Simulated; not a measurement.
**LuPd3: all-electron results**

```yaml
crystal:
  lattice:
    - [4.02900, 0.00000, 0.00000]
    - [0.00000, 4.02900, 0.00000]
    - [0.00000, 0.00000, 4.02900]
  atoms:
    - { symbol: Lu, position: [0.00000, 0.00000, 0.00000] }
    - { symbol: Pd, position: [0.00000, 0.50000, 0.50000] }
    - { symbol: Pd, position: [0.50000, 0.00000, 0.50000] }
    - { symbol: Pd, position: [0.50000, 0.50000, 0.00000] }
```

Atom numbers follow the list: Lu1, Pd2, Pd3, Pd4.

The cell comes from COD entry 1523562, which wasn't checked; take it as a given geometry.

Spin polarisation is left out, and whether a magnetic state lies lower isn't shown here.

No spin–orbit coupling, which matters for the heavy atoms here.

All numbers are computed: DFT, LDA, all-electron LAPW, scalar-relativistic; DFT, LDA, PAW with the program's default frozen-core files, scalar-relativistic.

For LAPW: a Γ-centred 10×10×10 k mesh, Fermi–Dirac smearing of 0.05 eV, basis error target 1 meV/atom, no spin polarisation. PAW takes a cutoff of 420 eV at this cell (files made with PBE, cores remade for this functional). The runs share mesh, smearing and spin set-up. Values come from LAPW unless marked.

```json
{
 "Pressure at this cell": "-6.44 GPa",
 "Band gap": "none: with an odd electron count and no spin polarisation the bands can't all be full, a metal in this set-up (in compounds, spin order or a distortion in a larger cell can open a gap)",
 "Density of states at the Fermi level (0.2 eV bin)": "2.38 states/eV per cell",
 "Löwdin charges (with 0.82 e of the cell spilling out of the atomic basis, so their sizes and signs hang on that basis)": "Lu1 -1.09, Pd2 0.64 e",
 "Bader charges (from the PAW run)": "Lu1 +1.54, Pd2 -0.51 e",
 "Volume per atom": "16.35 Å³"
}
```

Of two timed runs behind this (inputs of 4 atoms), the shorter needed 38 s of wall time and the longer 3.1 min, on one thread of Arm Neoverse V1. Launch command: `dft run input.yaml --threads 1 --pin off --max-ram 4096MiB --backend cpu --events-out ev --progress --plain --runs-dir out`. The hosts were shared with other jobs. The program was a development build.
